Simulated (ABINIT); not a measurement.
**GaAs in ABINIT: the effect of functional**

GaAs:

```
As Ga
1.0
     2.67506    0.00000    0.00000
     0.00000    5.26948    0.00000
     0.00000    0.00000    2.82210
As Ga
1 1
Direct
  0.00000 0.00000 0.00061
  0.00000 0.50000 0.64939
```

Measurements of this composition are mostly on another form, of space group No. 216.

Alike in all runs:

```yaml
Program: ABINIT 10.8.3 (patched build)
Task: single point
Potentials_or_basis: JTH PAW PBE v2.0
Cutoff: 544 eV
k_mesh: 10 × 5 × 9
Occupations: fermi-dirac, width 0.05 eV
Spin: no spin polarisation
```

```tsv
functional	pressure (GPa)	largest force (eV/Å)
LDA	-5.1	0.10
PBEsol	-3.5	0.07
RPBE	1.7	0.05
BLYP	?	?
AM05	-3.8	0.06
r2SCAN	-2.3	0.14
SCAN	-3.4	0.13
revPBE	1.2	0.05
PW91	0.1	0.07
WC	-3.1	0.07
```

Task: What does the run with functional BLYP give?

Result: Pressure 5.7 GPa; largest force 0.09 eV/Å.

Caveats: the PAW data sets were made with another functional, which shifts forces and pressure a little.

Runs at the PBE level aren't shown here.

Run times: 10 timed runs behind this (inputs of 2 atoms) needed 55 s to 3.8 min of wall time each (median 62 s), on one thread of Arm Neoverse V1. Of these: LDA single point, 55 s; SCAN single point, 3.8 min. The times give a sense of scale, and aren't a controlled comparison. The hosts were shared, so the times are rough.
